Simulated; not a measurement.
**SiO2: a single-point run**

The task is a single-point run on SiO2. The structure is shown as the input types it.

Computed with an electronic-structure code (Kohn-Sham DFT, with the functional, basis and potentials that each input names, unless a step's input says otherwise).

5 further runs of the same task are left out: 5 set aside as unsound or not needed.

## 1. Starting point

Symmetry: I-42d, No. 122, tetragonal system. The conventional cell has a = 4.982 Å, b = 4.982 Å, c = 7.335 Å, α = 90.00°, β = 90.00°, γ = 90.00°. Si (site symmetry -4) has 4 O at 1.62 Å as nearest neighbours. O (site symmetry 2) is surrounded by 2 Si at 1.62 Å.

As a file:

```cif
data_structure
_symmetry_space_group_name_H-M 'I-42d'
_symmetry_Int_Tables_number 122
_cell_length_a 4.9817
_cell_length_b 4.9817
_cell_length_c 7.3354
_cell_angle_alpha 90.000
_cell_angle_beta 90.000
_cell_angle_gamma 90.000
_cell_volume 182.05
loop_
_atom_site_label
_atom_site_type_symbol
_atom_site_symmetry_multiplicity
_atom_site_Wyckoff_symbol
_atom_site_fract_x
_atom_site_fract_y
_atom_site_fract_z
_atom_site_occupancy
Si1 Si 4 a 0.00000 0.00000 0.00000 1
O1 O 8 d 0.09643 0.25000 0.12500 1
```

## 2. Input and run

input.yaml reads:

```yaml
crystal:
  lattice:
    - [-2.490874872, 2.490874872, 3.6677126409]
    - [2.490874872, -2.490874872, 3.6677126409]
    - [2.490874872, 2.490874872, -3.6677126409]
  atoms:
    - { symbol: Si, position: [0.0, 0.0, 0.0] }
    - { symbol: Si, position: [0.75, 0.25, 0.5] }
    - { symbol: O, position: [0.375, 0.2214286398, 0.3464286398] }
    - { symbol: O, position: [0.9714286398, 0.625, 0.8464286398] }
    - { symbol: O, position: [0.7785713602, 0.125, 0.1535713602] }
    - { symbol: O, position: [0.875, 0.0285713602, 0.6535713602] }
basis:
  ecutwfc: 420
kpoints:
  mp_grid: { grid: [6, 6, 6] }
hamiltonian:
  xc: PBE-sol
scf:
  occupations: { method: gaussian, width: 0.02 }
  max_iter: 75
output:
  forces: true
  eigenvalues: true
  stress: true
```

Started as:

```console
$ dft run input.yaml --threads 8 --pin off --max-ram 16384MiB --backend cpu --events-out ev --progress --plain --runs-dir out
```

What happens when this is run?

The program refused the input before any cycle. Its message: «line 18 column 7: hamiltonian.xc: unknown variant `PBE-sol`, expected one of `lda`, `lda-pw`, `pw92`, `pbe`, `pbesol`, `rpbe`, `revpbe`, `blyp`, ...»

In the input, hamiltonian.xc is PBE-sol. No functional of that name is defined in this program.

The cure: name a functional from the program's list.
